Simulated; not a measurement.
**FeSi2 (Linzhiite): single point with PBEsol**

The system is FeSi2 (Linzhiite).

```
Fe Si
1.0
     2.68400    0.00000    0.00000
     0.00000    2.68400    0.00000
     0.00000    0.00000    5.12800
Fe Si
1 2
Direct
  0.00000 0.00000 0.00000
  0.50000 0.50000 0.73000
  0.50000 0.50000 0.27000
```

```
Program             : unnamed code
Task                : single point
Functional          : PBEsol
Potentials or basis : all-electron LAPW, scalar-relativistic
Cutoff              : 288 eV (chosen from the basis error)
Basis error allowed : 0.001 eV/atom
k mesh              : 10 × 10 × 5
Occupations         : fermi-dirac, width 0.05 eV
Spin                : collinear spin, ferromagnetic start
Starting moments    : [3.0, 0.0, 0.0] μB
```

```json
{
 "Pressure": "-1.6 GPa",
 "Largest force": "0.252 eV/Å",
 "Band gap on the k mesh": "none (metal or under the smearing width)",
 "Net moment": "0.00 μB per cell",
 "Absolute moment": "0.00 μB per cell"
}
```

Forces on the atoms (eV/Å):
```
Fe   0.000  0.000  0.000
Si   0.000  0.000 -0.252
Si   0.000  0.000  0.252
```

Stress tensor (GPa, compression positive):
```
-0.97  0.00  0.00
 0.00 -0.97  0.00
 0.00  0.00 -2.80
```

Levels at points of the mesh, in eV from the Fermi level:
Spin up:
```csv
k point,band 16,band 17,band 18,band 19,band 20,band 21,band 22,band 23,band 24,band 25
"(0.00, 0.00, 0.00)",-3.63,-1.67,-1.53,-1.53,-0.65,4.54,4.54,6.42,7.17,8.01
"(0.00, -0.50, 0.00)",-4.47,-3.85,-3.21,-2.11,-1.11,0.11,1.44,2.29,7.89,8.61
"(-0.50, -0.50, 0.00)",-4.46,-4.46,-3.20,-2.27,0.17,0.40,2.59,2.98,2.98,3.47
```
Spin down:
| k point | band 17 | band 18 | band 19 | band 20 | band 21 | band 22 | band 23 | band 24 |
| --- | --- | --- | --- | --- | --- | --- | --- | --- |
| (0.00, 0.00, 0.00) | -1.67 | -1.53 | -1.53 | -0.65 | 4.54 | 4.54 | 6.42 | 7.17 |
| (0.00, -0.50, 0.00) | -3.85 | -3.21 | -2.11 | -1.11 | 0.11 | 1.44 | 2.29 | 7.89 |
| (-0.50, -0.50, 0.00) | -4.46 | -3.20 | -2.27 | 0.17 | 0.40 | 2.59 | 2.98 | 2.98 |

Run time: 19 s on 4 threads of Arm Neoverse V1, with other jobs on the host, peak memory 0.64 GiB.

Caveat: the starting moments collapsed, and a magnetic state may lie lower; the starting moments weren't kept.
